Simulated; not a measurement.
# How TiGe2 stores the work of compression

Computed with an electronic-structure code, DFT PBEsol, scalar-relativistic, plane waves, PAW. Run with 420 eV cutoff, 10×10×10 k-mesh, Gaussian smearing of 0.10 eV, no spin polarisation.

Starting point, cell and atoms relaxed:

```
Ti Ge
1.0
     0.00000    4.36626    4.26296
     2.49620    0.00000    4.26296
     2.49620    4.36626    0.00000
Ti Ge
2 4
Direct
  0.00000 0.00000 0.00000
  0.25000 0.25000 0.25000
  0.66833 0.66833 0.33167
  0.33167 0.33167 0.66833
  0.58167 0.58167 0.91833
  0.91833 0.91833 0.58167
```

Cell and atoms were relaxed at each target pressure within the start's symmetry (Fddd), at zero temperature; other phases can be more stable under pressure. H = E + PV with P the target; E is the free energy at the smearing used, whose derivative the pressure is, per atom and counted from zero pressure.

```csv
P (GPa),V (Å³/atom),E − E0 (meV),H − H0 (meV)
0,15.487,0.0,0.0
2,15.248,1.5,191.8
5,14.927,8.4,474.2
10,14.461,29.9,932.5
```

Question: Thermodynamics gives dH/dP = V along a relaxed path. Integrate V over P by the trapezoid rule and compare with the computed enthalpies.

Answer: With 1 eV/Å³ = 160.22 GPa, each step adds the mean volume times ΔP / 160.22:
```csv
P (GPa),∫V dP (meV),H − H0 (meV),difference (meV)
2,191.8,191.8,0.0
5,474.3,474.2,0.1
10,932.9,932.5,0.4
```

V(P) curves upward, so the trapezoid rule runs high; integrating a smooth curve through the same points puts that excess at about 0.3 meV at 10 GPa, against the 0.4 meV found.

Question: At 10 GPa, how much of the enthalpy change is stored energy and how much is the PV term?

Answer: E rises by 30 meV/atom and PV is 10 × 14.461 / 160.22 = 903 meV/atom, so PV makes 97 % of ΔH. So between rival structures at high pressure a small difference in volume can outweigh the difference in energy: 1 % of this volume is worth 9.0 meV/atom at this pressure.

Question: What bulk modulus do the lowest pressures give?

Answer: From the pressures that the runs reached, -1.99 GPa (15.748 Å³) and 2.00 GPa (15.248 Å³), B = −ΔP/Δln V = 3.99 / 0.0322 = 124 GPa, a mean over that range.

Time and hardware: 5 of the runs behind this (inputs of 6 atoms) took 3.3 to 6.5 min of wall time each (median 3.8 min), on one thread of Arm Neoverse V1 or Intel Xeon Platinum 8259CL (Skylake/Cascade Lake). Among them: PBEsol cell relaxation, 6.5 min. Launch command: `dft run input.yaml --threads 1 --pin off --max-ram 2560MiB --backend cpu --events-out ev --progress --plain --runs-dir out`. The hosts were shared with other jobs. The program was a development build.
